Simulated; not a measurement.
**CaHCl: band structure with PBE0**

Crystal: CaHCl.

```
Ca Cl H
1.0
     3.85100    0.00000    0.00000
     0.00000    3.85100    0.00000
     0.00000    0.00000    6.86100
Ca Cl H
2 2 2
Direct
  0.50000 0.00000 0.85400
  0.00000 0.50000 0.14600
  0.50000 0.00000 0.30500
  0.00000 0.50000 0.69500
  0.50000 0.50000 0.00000
  0.00000 0.00000 0.00000
```

```json
{"Program": "unnamed code", "Task": "band structure", "Functional": "PBE0", "Potentials or basis": "built-in PAW", "Cutoff": "420 eV (not typed: the program's choice for these potentials)", "k mesh": "6 × 6 × 4", "Occupations": "fermi-dirac, width 0.05 eV", "Spin": "no spin polarisation", "Path": "[[\"G\", \"X\", \"M\", \"G\", \"Z\", \"R\", \"A\", \"Z\"], [\"X\", \"R\"], [\"M\", \"A\"]]", "Points for each segment of the path": "4"}
```

The pressure is 3.7 GPa and the largest force is 1.209 eV/Å. The band gap on the k mesh is 6.47 eV, direct and the band gap along the path is 6.47 eV, direct.

Forces on the atoms (eV/Å):
```
Ca   0.000  0.000 -1.209
Ca   0.000  0.000  1.209
Cl   0.000  0.000  0.422
Cl   0.000  0.000 -0.422
H    0.000  0.000  0.000
H    0.000  0.000  0.000
```

Stress tensor (GPa, compression positive):
```
2.69 0.00 0.00
0.00 2.69 0.00
0.00 0.00 5.65
```

Levels at the corners of the path, in eV from the valence-band top:
| point | band 16 | band 17 | band 18 | band 19 | band 20 | band 21 |
| --- | --- | --- | --- | --- | --- | --- |
| Γ | -1.87 | -1.39 | -0.96 | 6.69 | 7.23 | 7.23 |
| X | -2.11 | -0.40 | -0.40 | 7.23 | 7.23 | 7.41 |
| M | -2.49 | -1.30 | -1.30 | 6.61 | 6.61 | 9.19 |
| Γ | -1.87 | -1.39 | -0.96 | 6.69 | 7.23 | 7.23 |
| Z | -1.82 | -1.39 | 0.00 | 6.47 | 6.78 | 7.31 |
| R | -2.12 | -0.93 | -0.93 | 7.61 | 7.61 | 7.83 |
| A | -2.59 | -1.08 | -1.08 | 7.64 | 7.64 | 8.72 |
| Z | -1.82 | -1.39 | 0.00 | 6.47 | 6.78 | 7.31 |
| X | -2.11 | -0.40 | -0.40 | 7.23 | 7.23 | 7.41 |
| R | -2.12 | -0.93 | -0.93 | 7.61 | 7.61 | 7.83 |
| M | -2.49 | -1.30 | -1.30 | 6.61 | 6.61 | 9.19 |
| A | -2.59 | -1.08 | -1.08 | 7.64 | 7.64 | 8.72 |

It took 2 min on 1 × NVIDIA H100 80GB HBM3 with 2 threads of AMD EPYC 7R13 Processor (Zen 3), on a shared host, peak memory 2.9 GiB.

Caveat: the PAW data sets come from PBE, with cores solved anew for the run's functional, which leaves a small shift of forces and pressure; forces of over 1 eV/Å show positions far from the minimum, so gaps and moduli don't describe the material at rest; the thresholds are loose for stress.
